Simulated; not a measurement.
ScPt across functionals

```xyz
2
Lattice="3.2700 0.0000 0.0000 0.0000 3.2700 0.0000 0.0000 0.0000 3.2700" Properties=species:S:1:pos:R:3 pbc="T T T"
Sc    1.6350    1.6350    1.6350
Pt    0.0000    0.0000    0.0000
```

Atom numbers follow the list: Sc1, Pt2.

The cell is COD entry 1537628, as deposited and not checked against the literature; nothing was relaxed.

Spin polarisation is left out, and whether a magnetic state lies lower isn't shown here.

No spin–orbit coupling, which matters for the heavy atoms here.

One fixed cell is solved with several functionals by PAW (frozen-core files), scalar-relativistically. A positive pressure means that the functional wants a larger cell.

The PAW files were made with PBE; their cores are remade for each functional.

Settings: a Γ-centred 10×10×10 k mesh, Fermi–Dirac smearing of 0.05 eV, cutoff 420 eV, no spin polarisation.

Cutoffs: PBE 420 eV, LDA 420 eV, PBEsol 420 eV, r²SCAN 500 eV.

```tsv
setting	P (GPa)	lowest level at Γ above −25 eV, from the valence-band top or, without a gap, the Fermi level (eV)
PBE	4.69	-8.13
LDA	-5.44	-8.12
PBEsol	-1.17	-8.15
r²SCAN	2.28	-8.59
```

Time and hardware: 4 timed runs behind this (inputs of 2 atoms) needed 3.7 to 17 s of wall time each, on one thread (processor not recorded). The program was a development build.
